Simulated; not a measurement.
The system is Mg2SiNi3.

```
Ni Si Mg
1.0
     2.47435    1.42856    3.65502
    -2.47435    1.42856    3.65502
     0.00000   -2.85713    3.65502
Ni Si Mg
3 1 2
Direct
  0.00000 0.50000 0.50000
  0.50000 0.00000 0.50000
  0.50000 0.50000 0.00000
  0.50000 0.50000 0.50000
  0.87469 0.87469 0.87469
  0.12531 0.12531 0.12531
```

The cell comes from a database or a generator and needn't be the stable form of this composition.

| Property | Result |
| --- | --- |
| Program | unnamed code |
| Task | single point |
| Functional | PBE |
| Potentials or basis | built-in PAW |
| Cutoff | 420 eV (not typed: the program's choice for these potentials) |
| k mesh | 7 × 7 × 7 |
| Occupations | fermi-dirac, width 0.05 eV |
| Spin | collinear spin, ferromagnetic start |
| Starting moments | [1.0, 1.0, 1.0, 0.0, 0.0, 0.0] μB |

On this cell: pressure 4.3 GPa; largest force 0.018 eV/Å; net moment 0.00 μB per cell; band gap on the k mesh none (metal or under the smearing width).

The same run follows on a disturbed copy (atoms moved at random, drawn with an rms of 0.05 Å):

```xyz
6
Lattice="2.4743 1.4286 3.6550 -2.4743 1.4286 3.6550 0.0000 -2.8571 3.6550" Properties=species:S:1:pos:R:3 pbc="T T T"
Ni   -1.2311   -0.7390    3.6033
Ni    1.2205   -0.6664    3.6289
Ni   -0.0031    1.3982    3.6554
Si    0.0005   -0.0342    5.4886
Mg   -0.0661    0.0438    9.6044
Mg    0.0268   -0.0052    1.3829
```

Problem. What does the disturbed cell give?

Solution. The energy (extrapolated to zero smearing) moves by +10.6 meV/atom; pressure 4.7 GPa; largest force 0.659 eV/Å; net moment 0.00 μB per cell; band gap on the k mesh none (metal or under the smearing width).

Forces in eV/Å, atoms in the order of the input:
```
Ni  -0.115  0.155  0.426
Ni   0.392 -0.528  0.055
Ni  -0.228  0.439  0.034
Si  -0.270  0.146 -0.123
Mg   0.427 -0.266 -0.182
Mg  -0.205  0.054 -0.210
```

Stress tensor (GPa, compression positive):
```
 4.76 -0.19  0.46
-0.19  4.80 -0.16
 0.46 -0.16  4.52
```

Caveats: the starting moments weren't kept.

Of two timed runs behind this (PBE single point; inputs of 6 atoms), the shorter took 4.5 s of wall time and the longer 36 s, on 2 threads of AMD EPYC 9B45 (Zen 5). Launch command: `dft run input.yaml --threads 2 --pin off --max-ram 5120MiB --backend cpu --events-out ev --progress --plain --runs-dir out`. The hosts were shared, and the program was a development build.
